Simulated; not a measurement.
## Trial inputs on GaAs

The reference input for the program (plane-wave DFT with PAW):

```yaml
crystal:
  lattice:
    - [0.0, 2.8750910496, 2.8750910496]
    - [2.8750910496, 0.0, 2.8750910496]
    - [2.8750910496, 2.8750910496, 0.0]
  atoms:
    - { symbol: Ga, position: [0.0, 0.0, 0.0] }
    - { symbol: As, position: [0.25, 0.25, 0.25] }
basis:
  ecutwfc: 420
kpoints:
  mp_grid: { grid: [4, 4, 4] }
hamiltonian:
  xc: pbe
scf:
  occupations: { method: gaussian, width: 0.1 }
output:
  forces: true
  stress: true
  eigenvalues: true
```

Command:

```bash
dft run input.yaml --threads 1 --pin off --max-ram 1331MiB --backend cpu --events-out ev --progress --plain --runs-dir out
```

The run converges in 6 SCF iterations on 8 irreducible k-points: pressure 0.24 GPa.

These settings were drawn at random to show what each does; none of the numbers is a converged property of the crystal. Each trial's input is given as a difference from the reference's; energies are extrapolated to zero smearing where there is one, and pressure is positive in compression.

Trial 1:

```diff
-basis:
-  ecutwfc: 420
+basis: {}
 kpoints:
-  mp_grid: { grid: [4, 4, 4] }
+  mp_grid: { grid: [1, 4, 1], shift: [0.5, 0.5, 0.5] }
 hamiltonian:
+  pseudopotentials: { kind: nc }
```

The run converges in 7 SCF iterations on 2 irreducible k-points: at 1143 eV, the cutoff that these potentials take when none is typed, pressure -4.27 GPa, largest force 0.947 eV/Å, gap on the sampled k-points 3.22 eV. It warns that the mesh lowers the symmetry.

Trial 2:

```diff
 basis:
-  ecutwfc: 420
+  ecutwfc: "10 Ha"
 hamiltonian:
+  hubbard:
+    sites: [{ species: Ga, l: d, u_eff: 4.5 }]
+    projectors: ortho-atomic
```

The run converges in 7 SCF iterations on 8 irreducible k-points: pressure -0.14 GPa. It warns that the cutoff lies under the recommended one, 420 eV for these potentials. Under a U the state reached may not be the lowest.

Trial 3:

```diff
 basis:
-  ecutwfc: 420
+  ecutwfc: "28 Ry"
 kpoints:
-  mp_grid: { grid: [4, 4, 4] }
+  mp_grid: { grid: [1, 4, 1] }
 hamiltonian:
+  hubbard: { sites: [{ species: Ga, l: d, u_eff: 0.65 }], projectors: atomic }
 output:
-  forces: true
+  forces: false
```

The run converges in 10 SCF iterations on 3 irreducible k-points: pressure 31.78 GPa, no gap. It warns that the cutoff lies under the recommended one, 420 eV for these potentials; that the count of filled bands differs between k-points; that the mesh lowers the symmetry.

Trial 4:

```diff
 scf:
+  n_extra_bands: -2
+  max_iter: 86
+accuracy: accurate
```

The program refuses the input:

```text
Error: YAML parse error: error: line 17 column 18: invalid u64
```

Next try, with these keys changed back:

```diff
 scf:
-  n_extra_bands: -2
```

The program refuses the input:

```text
Error: YAML parse error: error: line 22 column 1: unknown variant `accurate`, expected one of low, medium, high
```